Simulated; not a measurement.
Write the native input for the program that does the following.

| Property | Result |
| --- | --- |
| Task | relaxation of cell and atoms |
| Functional | RPBE |
| Potentials or basis | all-electron LAPW, scalar-relativistic |
| Basis error allowed | 0.001 eV/atom |
| k mesh | 7 × 7 × 7 |
| Occupations | fermi-dirac, width 0.05 eV |
| Spin | collinear spin, ferromagnetic start |
| Starting moments | [1.0, 0.0] μB |

BeNi:

```
Ni Be
1.0
     2.58700    0.00000    0.00000
     0.00000    2.58700    0.00000
     0.00000    0.00000    2.58700
Ni Be
1 1
Direct
  0.50000 0.50000 0.50000
  0.00000 0.00000 0.00000
```

The cell comes from a database or a generator and needn't be the stable form of this composition.

The input as run:

input.yaml

```yaml
crystal:
  lattice:
    - [2.58699959, 0.0, 0.0]
    - [0.0, 2.58699959, 0.0]
    - [0.0, 0.0, 2.58699959]
  atoms:
    - { symbol: Ni, position: [0.5, 0.5, 0.5], spin: 1.0 }
    - { symbol: Be, position: [0.0, 0.0, 0.0] }
kpoints:
  mp_grid: { grid: [7, 7, 7] }
scf:
  occupations: { method: fermi_dirac, width: 0.05 }
hamiltonian:
  xc: rpbe
  pseudopotentials: { kind: all_electron, lapw: { basis_error: 0.001 } }
magnetization:
  spin_polarized: true
output:
  forces: true
  stress: true
relax:
  f_tol: 0.005
  max_steps: 60
  cell: {}
```

Potentials or basis: all-electron LAPW, scalar-relativistic.

Command:

```console
$ dft run input.yaml --threads 2 --pin off --max-ram 6144MiB --backend cpu --events-out ev --progress --plain --runs-dir out
```

Results of the run:

```
Relaxed volume                         : 9.14 Å³/atom
Relaxed cell                           : a = 2.634 Å, b = 2.634 Å, c = 2.634 Å, α = 90.00°, β = 90.00°, γ = 90.00°
Space group after relaxing (to 0.05 Å) : Pm-3m (No. 221)
Energy gained by relaxing              : 14.7 meV/atom
Ionic steps                            : 5
Pressure after relaxing                : 0.0 GPa
Net moment                             : 0.00 μB per cell
Absolute moment                        : 0.00 μB per cell
```

Caveat: the k mesh is thin for a metal, which can move the energy by tens of meV per atom; the starting moments weren't kept.

Run time: 15 s on 2 threads of AMD EPYC 7R13 Processor (Zen 3) (shared host), peak memory 0.38 GiB.
